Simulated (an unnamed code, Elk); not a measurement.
# Do two all-electron codes agree on Si₂Mo?

```xyz
3
Lattice="-1.6000 1.6000 3.9305 1.6000 -1.6000 3.9305 1.6000 1.6000 -3.9305" Properties=species:S:1:pos:R:3 pbc="T T T"
Si    0.0000    0.0000    2.6177
Si    0.0000    0.0000    5.2433
Mo    0.0000    0.0000    0.0000
```

Atom numbers follow the list: Si1, Si2, Mo3.

The cell is COD entry 1010282, as deposited and not checked against the literature; nothing was relaxed. It is an old determination, and later ones may differ.

Methods: DFT, PBE, all-electron LAPW, scalar-relativistic (unnamed code); DFT, PBE, all-electron APW+lo, Dirac cores, scalar-relativistic bands (Elk 11.2.3 with local patches).

For LAPW: a Γ-centred 16×16×16 k mesh, Fermi–Dirac smearing of 0.08 eV, basis error target 1 meV/atom, no spin polarisation. Elk uses a Γ-centred 14×14×14 k mesh, Fermi–Dirac smearing of 0.0272 eV, R·Kmax = 8 on the mean sphere radius, lmax = 10; local orbitals for empty d or f shells were added to the species files.

Levels are in eV from the Fermi level of each run, named by the unnamed code's filling and matched by band index.

```json
{"quantity": "third level below zero at P (0.250, 0.250, 0.250)", "unnamed code": "-2.781", "Elk": "-2.814", "difference": "-0.033"}
{"quantity": "highest filled level at P (0.250, 0.250, 0.250)", "unnamed code": "-2.050", "Elk": "-2.083", "difference": "-0.033"}
{"quantity": "lowest empty level at P (0.250, 0.250, 0.250)", "unnamed code": "0.228", "Elk": "0.210", "difference": "-0.018"}
{"quantity": "third empty level at P (0.250, 0.250, 0.250)", "unnamed code": "4.003", "Elk": "3.987", "difference": "-0.016"}
{"quantity": "third level below zero at X (0.000, 0.000, 0.500)", "unnamed code": "-4.486", "Elk": "-4.520", "difference": "-0.034"}
{"quantity": "highest filled level at X (0.000, 0.000, 0.500)", "unnamed code": "-1.132", "Elk": "-1.167", "difference": "-0.035"}
{"quantity": "lowest empty level at X (0.000, 0.000, 0.500)", "unnamed code": "2.329", "Elk": "2.298", "difference": "-0.031"}
{"quantity": "third empty level at X (0.000, 0.000, 0.500)", "unnamed code": "3.015", "Elk": "3.021", "difference": "+0.006"}
{"quantity": "third level below zero at M (0.500, 0.500, -0.500)", "unnamed code": "-0.579", "Elk": "-0.609", "difference": "-0.030"}
{"quantity": "highest filled level at M (0.500, 0.500, -0.500)", "unnamed code": "-0.520", "Elk": "-0.543", "difference": "-0.023"}
{"quantity": "lowest empty level at M (0.500, 0.500, -0.500)", "unnamed code": "0.554", "Elk": "0.525", "difference": "-0.029"}
```

How closely do the listed levels (all under 8 eV) agree, and where least?

On average within 26 meV; the largest difference is 35 meV, for the highest filled level at X (0.000, 0.000, 0.500). Mesh, smearing or basis can differ between the runs, so the differences give a measure of numerical error and don't rank the programs.

Wall times with 3 atoms in the input: unnamed code, 2.1 min on one thread of Intel Xeon Platinum 8375C (Ice Lake). The hosts were shared with other jobs. The unnamed code was a development build.
